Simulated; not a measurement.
Pressure coefficients of BAs

```cif
data_structure
_symmetry_space_group_name_H-M 'F-43m'
_symmetry_Int_Tables_number 216
_cell_length_a 4.8193
_cell_length_b 4.8193
_cell_length_c 4.8193
_cell_angle_alpha 90.000
_cell_angle_beta 90.000
_cell_angle_gamma 90.000
_cell_volume 111.93
loop_
_atom_site_label
_atom_site_type_symbol
_atom_site_symmetry_multiplicity
_atom_site_Wyckoff_symbol
_atom_site_fract_x
_atom_site_fract_y
_atom_site_fract_z
_atom_site_occupancy
B1 B 4 c 0.25000 0.25000 0.25000 1
As1 As 4 a 0.00000 0.00000 0.00000 1
```

The runs use the primitive cell with vectors (0.000, 2.410, 2.410), (2.410, 0.000, 2.410), (2.410, 2.410, 0.000) Å, to which the k mesh refers.

The cell is the one relaxed in the Materials Project (mp-10044), not relaxed further here; entries there can be hypothetical.

Computed with an electronic-structure code, DFT, LDA, all-electron LAPW, scalar-relativistic.

Numerical set-up: a Γ-centred 11×11×11 k mesh, Fermi–Dirac smearing of 0.01 eV, basis error target 1 meV/atom, no spin polarisation.

The cell is scaled evenly with fractional coordinates held. Semilocal gaps are too small, but their slopes carry over better.

```json
{"V/V(cell)": "0.9500", "P (GPa)": "-0.49", "gap on the k mesh (eV)": "1.143"}
{"V/V(cell)": "0.9750", "P (GPa)": "-4.07", "gap on the k mesh (eV)": "1.163"}
{"V/V(cell)": "1.0000", "P (GPa)": "-7.19", "gap on the k mesh (eV)": "1.183"}
{"V/V(cell)": "1.0250", "P (GPa)": "-9.92", "gap on the k mesh (eV)": "1.201"}
```

(1) From the rows at 0.9750 and 1.0250, what is the bulk modulus at the cell's volume?

(2) What are the gap's volume deformation potential and pressure coefficient?

(3) Predict the row at V/V(cell) = 1.0500. How far is a linear estimate of P off?

Results:

(1) B = −ΔP/Δln V = −[(-9.92) − (-4.07)]/0.05001 = 117.0 GPa. This is the modulus at -7.19 GPa, not at zero pressure.

(2) dEg/dln V = (1.201 − 1.163)/0.05001 = 0.76 eV, and dEg/dP = −(dEg/dln V)/B = -6.5 meV/GPa: pressure narrows the gap.

(3) P = -12.30 GPa, gap 1.218 eV. The linear estimate P(cell) − B ln(V/V(cell)) = -12.90 GPa misses by 0.60 GPa, since the modulus falls on expansion.

Time and hardware: 5 timed runs behind this (inputs of 2 atoms) took 13 to 21 s of wall time each (median 15 s), on one thread of Arm Neoverse V1. Launch command: `dft run input.yaml --threads 1 --pin off --max-ram 2048MiB --backend cpu --events-out ev --progress --plain --runs-dir out`. The hosts were shared with other jobs. The program was a development build.
